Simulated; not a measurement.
Runs of the program on NbRu. It takes space group P4/mmm (No. 123, tetragonal). Conventional cell: a = 3.000 Å, b = 3.000 Å, c = 3.380 Å, α = 90.00°, β = 90.00°, γ = 90.00°. Ru (site symmetry 4/mmm) has 8 Nb at 2.71 Å and 4 Ru at 3.00 Å as nearest neighbours. Around Nb (site symmetry 4/mmm) lie 8 Ru at 2.71 Å and 4 Nb at 3.00 Å.

| task | level | spin | k mesh | smearing | points for each segment of the path | atoms under strain | gap on the mesh (eV) | pressure (GPa) |
| --- | --- | --- | --- | --- | --- | --- | --- | --- |
| band structure | PBE | off | 9 × 9 × 8 | fermi-dirac 0.05 eV | 14 | - | none | 13.0 |
| band structure | PBEsol | SOC, no magnetisation | 7 × 7 × 6 | fermi-dirac 0.05 eV | 14 | - | none | 4.7 |
| band structure | revPBE | off | 9 × 9 × 8 | fermi-dirac 0.05 eV | 14 | - | none | 15.6 |
| elastic constants | PBE | off | 7 × 7 × 6 | fermi-dirac 0.05 eV | - | relaxed | none | 13.0 |
| single point | PBE | off | 9 × 9 × 8 | gaussian 0.011 eV | - | - | none | (a) |

Alike in all rows: potentials or basis built-in PAW; cell as given; cutoff (eV) 420.

Q: Fill in the values left out.

A: (a) 12.8.

Caveats: the PAW data sets come from PBE, with cores solved anew for the run's functional, which leaves a small shift of forces and pressure (some runs); so large a pressure means that the cell lies far from this level's equilibrium, or that cutoff or potentials fall short (some runs); the cell is more than 3 GPa from zero pressure, which shifts response properties (some runs); elastic constants of metals need much finer meshes, so these are rough (some runs).

A k mesh can miss the band edges, and rows without SOC leave out spin-orbit coupling on Nb, Ru.

A gap of «none» marks a metal or a gap under the smearing width.

Wall times with 2 atoms in the input: PBE single point, 3.2 s; revPBE band structure, 4.6 s; PBE band structure, 4.8 s; PBE elastic-constant run, 18 s; PBEsol band structure with spin-orbit coupling, 28 s. They ran on 2 threads of Intel Xeon at 2.5 GHz (Skylake/Cascade Lake). Launch command: `dft run input.yaml --threads 2 --pin off --max-ram 5632MiB --backend cpu --events-out ev --progress --plain --runs-dir out`. This isn't a like-for-like benchmark. The hosts were shared, so the times are rough. The program was a development build.
